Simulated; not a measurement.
The cell comes from COD entry 1522607, which wasn't checked; take it as a given geometry. The listed cell was then made from it by scaling, straining or moving an atom.

An input for ZnPt₃: DFT, PBEsol, all-electron LAPW, scalar-relativistic.

Command: `dft run input.yaml --threads 1 --pin off --max-ram 4096MiB --backend cpu --events-out ev --progress --plain --runs-dir out` The run took 3.8 min on 1 thread of Arm Neoverse V1 (shared host), peak memory 1.1 GiB.

```yaml
crystal:
  lattice:
    - [3.81514, 0.0, 0.0]
    - [0.0, 3.81514, 0.0]
    - [0.0, 0.0, 3.893]
  atoms:
    - { symbol: Zn, position: [0.0, 0.0, 0.0] }
    - { symbol: Pt, position: [0.0, 0.5, 0.5] }
    - { symbol: Pt, position: [0.5, 0.0, 0.5] }
    - { symbol: Pt, position: [0.5, 0.5, 0.0] }
kpoints:
  mp_grid: { grid: [9, 9, 9] }
  band_path:
    path:
      - [0.0, 0.0, 0.0]
      - [0.0, 0.5, 0.0]
      - [0.5, 0.5, 0.0]
      - [0.0, 0.0, 0.0]
      - [0.0, 0.0, 0.5]
      - [0.0, 0.5, 0.5]
      - [0.5, 0.5, 0.5]
      - [0.0, 0.0, 0.5]
      - [0.0, 0.5, 0.0]
    npoints: 5
scf:
  occupations: { method: fermi_dirac, width: 0.03 }
hamiltonian:
  xc: pbesol
  pseudopotentials: { kind: all_electron, lapw: { basis_error: 0.001 } }
output:
  forces: true
  stress: true
  eigenvalues: true
```

The results part of the log:

```
SCF 1 converged in 13 iterations: F = -1551290.613515 eV  dr2 = 7.37e-9
NSCF: frozen V_eff on 41 k-points
SCF converged after 13 iterations
Free energy (F): -1551290.613515 eV
Harris-Foulkes:  -1551290.613515 eV  (|F-HF|=4.14e-8)
Internal energy: -1551290.602612 eV  (E = F + TS)
E sigma→0 (E₀):  -1551290.608064 eV
Entropy (-TS):   -0.010903 eV (-2.726 meV/atom)
Fermi energy:    26.630444 eV
--- Per-component energies (eV) ---
  E_band       = -10468.580872
  E_kinetic    = 1755771.639180
  E_xc         = -30575.303984
  E_electrostatic = -3276486.937809  (all electrons and nuclei)
  E_smearing   = -0.010903  (= −TS)
  E_closure    = 0.000000  (closes the sum)
  E_atoms      = -1551266.877380  (free atoms, spherical and without spin; not in F)
  Σ components = -1551290.613515   (vs F -1551290.613515, Δ=0.00e0)
  Basis errors (estimates in eV, not in F): energy 2.1e-4 per atom: plane waves 1.7e-4 (8.5e-5 summed), levels above the bands 4.5e-267, relativity 5.3e-8, radial functions 4.1e-5, core shells 2.5e-7; eigenvalues (radial functions only) 5.2e-6; not estimated: angular momenta, meshes, grids; target (lapw.basis_error) 1.0e-3; muffin-tin radii Zn 1.349 Å, Pt 1.349 Å
--- Forces (eV/Å), atoms counted from 1 ---
  atom   1  Zn    -0.00000000     0.00000000     0.00000000
  atom   2  Pt     0.00000000     0.00000000     0.00000000
  atom   3  Pt    -0.00000000     0.00000000     0.00000000
  atom   4  Pt     0.00000000     0.00000000     0.00000000
  max |Σ_I F_I| component: 2.64e-30 eV/Å
--- Stress (GPa, compression-positive) ---
        7.655829       0.000000       0.000000
        0.000000       7.655829       0.000000
        0.000000       0.000000       5.374424
  P = ⅓ Tr σ = 6.8954 GPa (68.954 kbar)
--- Band table (eV; the first three rows and the last of 75) ---
  k-point 0: bands = ["-276.4406", "-276.4406", "-276.4153", "-276.4095", "-276.4095", "-276.4038", "-276.4038", "-276.4008", "-276.3809", "-276.3809", "-276.3704", "-276.3573", "-276.3573", "-276.3339", "-276.3339", "-98.6684", "-71.8542", "-71.8106", "-71.7912", "-52.9968", "-52.9968", "-52.9967", "-40.4026", "-40.3923", "-40.3718", "-40.3718", "-40.3598", "-40.3598", "-40.3558", "-40.3539", "-40.3459", "-40.3459", "-40.3340", "-40.3280", "-40.3280", "-40.3248", "-40.3237", "-40.3059", "-40.3059", "-40.3054", "-40.3046", "-40.2983", "-40.2983", "-26.2412", "-26.2381", "-26.2381", "-25.9749", "-25.9749", "-25.9494", "-25.8417", "-25.8316", "-25.8316", "16.0374", "18.9740", "18.9817", "19.0962", "19.2463", "19.2525", "19.2525", "21.1370", "21.2210", "21.2210", "21.8940", "22.0047", "24.7290", "24.7764", "24.7764", "25.8436", "26.0455", "26.9846", "27.4271", "27.4271", "27.4550", "27.6214", "27.8338", "27.8338", "33.8907", "34.9845", "35.4040", "36.5669", "36.7810", "36.7810", "39.0371", "39.3613", "39.3613", "42.3878", "45.9181", "46.3027"]
  k-point 1: bands = ["-276.4406", "-276.4406", "-276.4153", "-276.4095", "-276.4095", "-276.4038", "-276.4038", "-276.4008", "-276.3809", "-276.3809", "-276.3704", "-276.3573", "-276.3573", "-276.3339", "-276.3339", "-98.6684", "-71.8531", "-71.8117", "-71.7912", "-52.9968", "-52.9968", "-52.9967", "-40.4026", "-40.3923", "-40.3718", "-40.3718", "-40.3598", "-40.3598", "-40.3558", "-40.3539", "-40.3459", "-40.3459", "-40.3340", "-40.3280", "-40.3280", "-40.3248", "-40.3237", "-40.3059", "-40.3059", "-40.3054", "-40.3046", "-40.2983", "-40.2983", "-26.2318", "-26.2318", "-26.2301", "-25.9780", "-25.9780", "-25.9498", "-25.8542", "-25.8351", "-25.8351", "16.1976", "19.0143", "19.0457", "19.2061", "19.2794", "19.3075", "19.3075", "21.1187", "21.2726", "21.2726", "21.8093", "22.0725", "24.5544", "24.5544", "24.6807", "25.6296", "26.0353", "26.6507", "26.6507", "26.8123", "26.8226", "27.6217", "28.7991", "28.7991", "33.8869", "35.1640", "35.3649", "36.8625", "36.8625", "37.2858", "38.5531", "39.3705", "39.3705", "42.5530", "46.0075", "46.7315"]
  k-point 2: bands = ["-276.4406", "-276.4406", "-276.4153", "-276.4095", "-276.4095", "-276.4038", "-276.4038", "-276.4008", "-276.3809", "-276.3809", "-276.3704", "-276.3573", "-276.3573", "-276.3339", "-276.3339", "-98.6684", "-71.8499", "-71.8149", "-71.7912", "-52.9968", "-52.9968", "-52.9967", "-40.4025", "-40.3923", "-40.3717", "-40.3717", "-40.3598", "-40.3598", "-40.3558", "-40.3539", "-40.3460", "-40.3460", "-40.3340", "-40.3280", "-40.3280", "-40.3248", "-40.3237", "-40.3059", "-40.3059", "-40.3054", "-40.3046", "-40.2983", "-40.2983", "-26.2143", "-26.2143", "-26.1979", "-25.9873", "-25.9873", "-25.9509", "-25.8899", "-25.8439", "-25.8439", "16.6655", "19.1110", "19.2085", "19.3685", "19.4576", "19.4576", "19.5160", "21.0673", "21.4166", "21.4166", "21.5385", "22.2868", "24.0455", "24.0455", "24.5597", "24.9849", "25.6195", "25.8387", "25.8387", "25.9575", "26.4126", "27.6226", "30.1146", "30.1146", "33.0987", "35.2620", "36.6705", "36.6705", "36.6985", "37.6691", "38.5468", "39.7958", "39.7958", "42.9914", "45.2952", "46.3102"]
  k-point 74: bands = ["-276.4406", "-276.4406", "-276.4153", "-276.4095", "-276.4095", "-276.4038", "-276.4038", "-276.4008", "-276.3809", "-276.3809", "-276.3704", "-276.3573", "-276.3573", "-276.3339", "-276.3339", "-98.6684", "-71.8403", "-71.8082", "-71.8072", "-52.9969", "-52.9969", "-52.9968", "-40.4027", "-40.3923", "-40.3734", "-40.3697", "-40.3600", "-40.3600", "-40.3549", "-40.3548", "-40.3460", "-40.3460", "-40.3340", "-40.3299", "-40.3262", "-40.3242", "-40.3242", "-40.3068", "-40.3051", "-40.3050", "-40.3050", "-40.2992", "-40.2975", "-26.3868", "-26.1679", "-26.1633", "-26.1626", "-25.9103", "-25.8695", "-25.8411", "-25.8401", "-25.8104", "18.8628", "18.9216", "18.9239", "18.9739", "19.9139", "19.9505", "20.7962", "20.9134", "20.9601", "22.5961", "22.6560", "22.8406", "23.9467", "24.3641", "24.3898", "24.9171", "24.9251", "25.1995", "25.6276", "25.6624", "26.3878", "27.0001", "27.2591", "27.2914", "31.4362", "31.9966", "32.1097", "32.6571", "41.6604", "41.7666", "41.9242", "41.9353", "43.3429", "43.4753", "43.5188", "46.0982"]
```
